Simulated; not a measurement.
Crystal: Te2Pd (Merenskyite).

```
Te Pd
1.0
     4.03650    0.00000    0.00000
    -2.01825    3.49571    0.00000
     0.00000    0.00000    5.12620
Te Pd
2 1
Direct
  0.66667 0.33333 0.75000
  0.33333 0.66667 0.25000
  0.00000 0.00000 0.00000
```

```yaml
Program: an electronic-structure code
Task: relaxation of cell and atoms
Functional: revPBE
Potentials_or_basis: built-in PAW
Cutoff: "420 eV (not typed: the program's choice for these potentials)"
k_mesh: 8 × 8 × 5
Occupations: fermi-dirac, width 0.05 eV
Spin: no spin polarisation
```

At the start: volume 24.11 Å³/atom.

Problem. Where does the relaxation end?

Solution. It ends after 6 steps and the volume is 25.97 Å³/atom (+7.7 %); space group P-3m1 (No. 164, to 0.05 Å).

Step by step:
```
step  energy change (eV)  largest force (eV/Å)  volume (Å³)
   1              0.0000                1.0032        72.33
   2             -0.1740                0.0985        77.51
   3             -0.1752                0.0207        78.40
   4             -0.1759                0.0007        77.95
   5             -0.1759                0.0008        77.91
   6             -0.1771                0.0007        77.91
```

Final structure:
```
CELL_PARAMETERS angstrom
4.12852 0.00000 0.00000
-2.06426 3.57540 0.00000
0.00000 0.00000 5.27830
ATOMIC_POSITIONS crystal
Te 0.66667 0.33333 0.74068
Te 0.33333 0.66667 0.25932
Pd 0.00000 0.00000 0.00000
```

Caveat: the plane-wave basis is chosen anew once the cell has moved, so the energies of steps on either side of that aren't comparable; the PAW data sets come from PBE, with cores solved anew for the run's functional, which leaves a small shift of forces and pressure.

Timing: the revPBE cell relaxation behind this (3 atoms in its input) took 88 s on 2 threads of Intel Xeon at 2.5 GHz (Skylake/Cascade Lake), with a peak memory of 0.44 GiB. The command was `dft run input.yaml --threads 2 --pin off --max-ram 5632MiB --backend cpu --events-out ev --progress --plain --runs-dir out`. The host was shared, so the time is rough. The program was a development build.
